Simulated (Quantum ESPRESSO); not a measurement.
LiSi under changes of volume

One of the cells (15.049 Å³/atom); the others are scaled copies at fixed shape and fractional positions:

```xyz
4
Lattice="0.0000 3.1106 3.1106 3.1106 0.0000 3.1106 3.1106 3.1106 0.0000" Properties=species:S:1:pos:R:3 pbc="T T T"
Si    3.1106    3.1106    3.1106
Si    4.6659    4.6659    4.6659
Li    1.5553    1.5553    1.5553
Li    0.0000    0.0000    0.0000
```

The cell comes from a database or a generator and needn't be the stable form of this composition.

| Quantity | Value |
| --- | --- |
| Program | Quantum ESPRESSO 7.5 |
| Functional | PBE |
| Potentials or basis | SSSP 1.3 efficiency PBE |
| Cutoff | 748 eV |
| Density cutoff | 5987 eV |
| k mesh | 7 × 7 × 7 |
| Occupations | fermi-dirac, width 0.05 eV |
| Spin | no spin polarisation |

```tsv
volume (Å³/atom)	energy over the lowest point (meV/atom)	pressure (GPa)
14.146	?	?
14.447	2.97	1.6
14.748	0.63	0.7
15.049	0.00	-0.1
15.350	0.97	-0.9
15.651	3.41	-1.6
15.952	7.17	-2.3
```

Task: What does the run at 14.146 Å³/atom give?

Result: Energy over the lowest point 7.10 meV/atom; pressure 2.6 GPa.

Worked out: A Birch-Murnaghan fit of order 3 (a polynomial in V^(-2/3)) to the other rows has its minimum at 15.01 Å³/atom with B0 = V·E''(V) = 43 GPa and B' = 3.2. It gives 7.20 meV/atom at 14.146 Å³/atom, against the run's 7.10, and -dE/dV = 2.8 GPa, against 2.6.

Energies are extrapolated to zero smearing.

Run times: 7 timed runs behind this (PBE single point; inputs of 4 atoms) took 18 to 24 s of wall time each (median 20 s), on one thread of Intel Xeon Platinum 8488C (Sapphire Rapids). Launch command: `OMP_NUM_THREADS=1 pw.x -in pw.in > pw.out`. The hosts were shared with other jobs.
